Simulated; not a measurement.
# Structure search for KMgF3

These are results of an electronic-structure code, DFT PBE, scalar-relativistic, plane waves, PAW, not measurements. Settings: cutoff 420 eV, Γ-centred meshes spaced at most about 0.3 Å⁻¹ (2π included), Gaussian smearing. No spin polarisation.

Energies over the elements count from the elements' standard structures at the same level (F₂ as a molecule), with no fitted energy shifts.

All energies are static (0 K, no zero-point motion). Only the structures computed here compete, so a lower one can exist. No dispersion correction is applied, so the spacing and binding between layers, chains or molecules are poorly described (I4mm), and this can change margins and order among such cells. Kohn–Sham gaps at this level usually fall short of measured ones.

Invented guesses and database cells were relaxed alike, and ends that match in structure were merged. ΔE counts from the first row. Coordination counts F atoms around K and Mg (those within 1.25 times the shortest such distance or 1.15 times the sum of covalent radii, 1.27 where that leaves under three; a plus sign parts nearer from farther groups; the shortest distance is added where it exceeds 1.18 times the sum of covalent radii). The ends were matched against large subsets of the Crystallography Open Database and the Materials Project, so a missing match doesn't prove that a structure is unreported.

| # | reached from | type and space group | atoms | Å³/atom | coordination | ΔE (meV/atom) | gap on mesh (eV) | in databases | checks |
| --- | --- | --- | --- | --- | --- | --- | --- | --- | --- |
| 1 | a cell as deposited in COD | cubic perovskite, Pm-3m (No. 221) | 5 | 13.3 | K 12, Mg 6 | 0 | 6.96 | COD | no imaginary mode on a 2×2×2 q mesh |
| 2 | a cell proposed by chemical analogy | R-3m (No. 166) | 15 | 14.7 | K 12, Mg 6 | 52 | 6.47 | no match | - |
| 3 | a cell proposed by chemical analogy | Cmcm (No. 63) | 10 | 13.7 | K 8, Mg 6 | 69 | 6.55 | no match | - |
| 4 | random cell | P2/m (No. 10) | 5 | 13.8 | K 10, Mg 6 | 97 | 6.37 | no match | - |
| 5 | a cell proposed by chemical analogy | hexagonal perovskite (2H), P6_3/mmc (No. 194) | 10 | 15.8 | K 6+6, Mg 6 | 105 | 6.33 | no match | - |
| 6 | CeGa3Cu type (I4mm) | I4mm (No. 107) | 5 | 20.5 | K 8, Mg 5 | 157 | 5.10 | no match | - |
| 7 | random cell without symmetry | Cm (No. 8) | 5 | 16.9 | K 7, Mg 5 | 196 | 5.47 | no match | - |
| 8 | calcite type (R-3c) | calcite, R-3c (No. 167) | 10 | 19.7 | K 6, Mg 3 | 280 | 5.54 | no match | - |
| 9 | hexagonal perovskite (2H) type (P6_3/mmc) | P6_3/mmc (No. 194) | 10 | 15.8 | K 6, Mg 6+6 from 2.7 Å | 1326 | 2.12 | no match | - |
| 10 | KCrF3 type (I4/mcm), changed on relaxing | cubic perovskite, Pm-3m (No. 221) | 5 | 19.7 | K 6, Mg 12 from 3.3 Å | 1572 | 0.23 | no match | - |

The lowest: Space group Pm-3m (No. 221), cubic, a = 4.054 Å. K is surrounded by 12 F at 2.87 Å and 8 Mg at 3.51 Å; Mg has 6 F at 2.03 Å and 8 K at 3.51 Å; F is surrounded by 2 Mg at 2.03 Å, 4 K at 2.87 Å and 8 F at 2.87 Å. Its energy over the elements is −3.274 eV/atom. It is a structure that the Crystallography Open Database (COD) lists.

```xyz
5
Lattice="4.0539 0.0000 0.0000 0.0000 4.0539 0.0000 0.0000 0.0000 4.0539" Properties=species:S:1:pos:R:3 pbc="T T T"
K     2.0269    2.0269    2.0269
Mg    0.0000    0.0000    0.0000
F     0.0000    2.0269    0.0000
F     0.0000    0.0000    2.0269
F     2.0269    0.0000    0.0000
```

The second: Space group R-3m (No. 166), trigonal, a = 5.868 Å, c = 22.190 Å. K on a site of symmetry -3m is surrounded by 12 F at 2.93–3.05 Å and 6 Mg at 3.54 Å; K on a site of symmetry 3m is surrounded by 9 F at 2.93–2.96 Å, 3 F at 3.21 Å, 3 Mg at 3.52 Å and 4 Mg at 3.74–3.80 Å; Mg on a site of symmetry -3m is surrounded by 6 F at 1.99 Å, 2 Mg at 2.68 Å and 6 K at 3.52 Å; F on a site of symmetry m is surrounded by 2 Mg at 1.99–2.06 Å, 2 F at 2.63 Å, 4 F at 2.90–2.99 Å and 4 K at 2.93–3.05 Å; 2 more sites not described. Counting F atoms around K and Mg, the first and the second both have K 12, Mg 6. Cells relaxed within their symmetry can be saddle points. Some structure types and database cells were kept out of the candidates from the start, so a known form may be missing.
